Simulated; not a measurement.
Input and command of a calculation (plane waves; scalar-relativistic PAW potentials unless the input names others):

```yaml
crystal:
  lattice:
    - [-5.627339259, -3.248945836, 6.5013327979]
    - [5.627339259, -3.248945836, 6.5013327979]
    - [0.0, 6.497891672, 6.5013327979]
  atoms:
    - { symbol: Cu, position: [0.6663279633, 0.0001430611, 0.3328272399], spin: 2.0 }
    - { symbol: Pt, position: [0.6663148648, 0.6671343944, 0.6657124076] }
    - { symbol: Pt, position: [0.3334669363, 0.3331798245, 0.332872221] }
    - { symbol: Pt, position: [0.9991869295, 0.6671409219, 0.3328104152] }
    - { symbol: Pt, position: [0.3334909923, 0.000162408, 0.6656870026] }
    - { symbol: Pt, position: [0.666363114, 0.3331813444, -1.58243e-05] }
    - { symbol: Pt, position: [0.3329886056, 0.6668905057, -0.000503459] }
    - { symbol: Pt, position: [0.9996809354, 0.3334299759, 0.6661777667] }
    - { symbol: Pt, position: [0.9991894026, 0.0001577454, -1.62974e-05] }
    - { symbol: Se, position: [0.7108358858, 0.7080131099, 0.3773621421] }
    - { symbol: Se, position: [0.710277254, 0.3766338955, 0.709596365] }
    - { symbol: Se, position: [0.3736528085, 0.0448136303, 0.3774492441] }
    - { symbol: Se, position: [0.0430655671, 0.3766475549, 0.3767727942] }
    - { symbol: Se, position: [0.3775300953, 0.711383056, 0.7098313163] }
    - { symbol: Se, position: [0.710945996, 0.044805303, 0.040155828] }
    - { symbol: Se, position: [0.3775610832, 0.3772645829, 0.0440762498] }
    - { symbol: Se, position: [0.0429862296, 0.0440728313, 0.7094773526] }
    - { symbol: Se, position: [0.0433221884, 0.7113881515, 0.0440144726] }
    - { symbol: Se, position: [0.6218147913, 0.292270051, 0.2883445307] }
    - { symbol: Se, position: [0.6217330489, 0.955508367, 0.625499739] }
    - { symbol: Se, position: [0.2895819247, 0.6236812062, 0.2889012465] }
    - { symbol: Se, position: [0.9589933848, 0.9555068016, 0.2882229628] }
    - { symbol: Se, position: [0.289345562, 0.288939223, 0.6216557929] }
    - { symbol: Se, position: [0.6223960119, 0.6236704486, 0.9561124407] }
    - { symbol: Se, position: [0.289698648, 0.9562482835, 0.9561882254] }
    - { symbol: Se, position: [0.9551081344, 0.6230568788, 0.621611883] }
    - { symbol: Se, position: [0.9551552973, 0.2889262945, 0.9558466852] }
  host:
    lattice:
      - [3.751559506, 0.0, 0.0]
      - [-1.875779753, 3.248945836, 0.0]
      - [0.0, 0.0, 6.5013327979]
    atoms:
      - { symbol: Pt, position: [0.0, 0.0, 0.0] }
      - { symbol: Se, position: [0.6666666667, 0.3333333333, 0.799030752] }
      - { symbol: Se, position: [0.3333333333, 0.6666666667, 0.200969248] }
total_charge: -1
basis:
  ecutwfc: 420
  xc_grid: 2
kpoints:
  mp_grid: { grid: [2, 2, 2], shift: [0.5, 0.5, 0.5] }
hamiltonian:
  xc: pbe
scf:
  occupations: { method: gaussian, width: 0.01 }
  max_iter: 1
output:
  forces: true
  eigenvalues: true
magnetization:
  spin_polarized: true
```

```bash
dft run input.yaml --threads 4 --pin off --max-ram 10240MiB --backend cpu --events-out ev --progress --plain --runs-dir out
```

Abridged log:
```
Basis set: ecut = 420 eV, 14013 PW (Γ), exchange–correlation on 128×128×128 points (8 copies of the dense FFT grid, shifted against one another)
Bands: 273, of which v1, the nominal top of the filled ones, is band 226 counted from 1 (225 counted from 0)
Symmetry: 1 space group operations
k-points: 4 of 8 (time reversal used)
SCF iter   1: F=—  HF=-205266.769885 eV  |F-HF|=—  |Δ(HF+E_count)|=         —  Δρ=6.41e-2 (↑4.87e-2 ↓6.41e-2) dr2=1.02e2  dr2_m=8.02e0  M=0.095 μB ∫|m|=0.236 μB  β_m=0.30  ethr=3.10e-3  ⟨swp⟩=8.0  Hψ=21598  notcnv=0
spin=Collinear: Resta preconditioning applied to the charge; magnetization (m = ρ↑ − ρ↓) channel mixes plain (no charge-response kernel on spin).
```

Find the fault.

The fault is too few SCF iterations (scf.max_iter: not typed → 1, the first being the value of the sound run). Setting it back cures it. The log, from which this was withheld above, says: «Error: did not converge after 1 iterations: dr2 = 1.02e2 (threshold 1.00e-7), under the density mixer `msr1`, which `scf.mixing.algorithm: auto` chose by the deck's other keys (type `scf.mixing.algorithm: msr1` to keep it); raise `scf.max_iter`, which need not help a stalled SCF, or adjust the mixing (`scf.mixing`) or, under a smearing, its width (`scf.occupations.width` …» The run stopped without converging. A reference run on usual settings, whose relaxation ended at this geometry, converged, and the end of its own relaxation has largest force 0.023 eV/Å, gap on the mesh 0.28 eV.

Time: 32 s on 4 threads of Oxide Virtual Turin-like Processor (Zen 5), on a shared host, peak memory 3.8 GiB.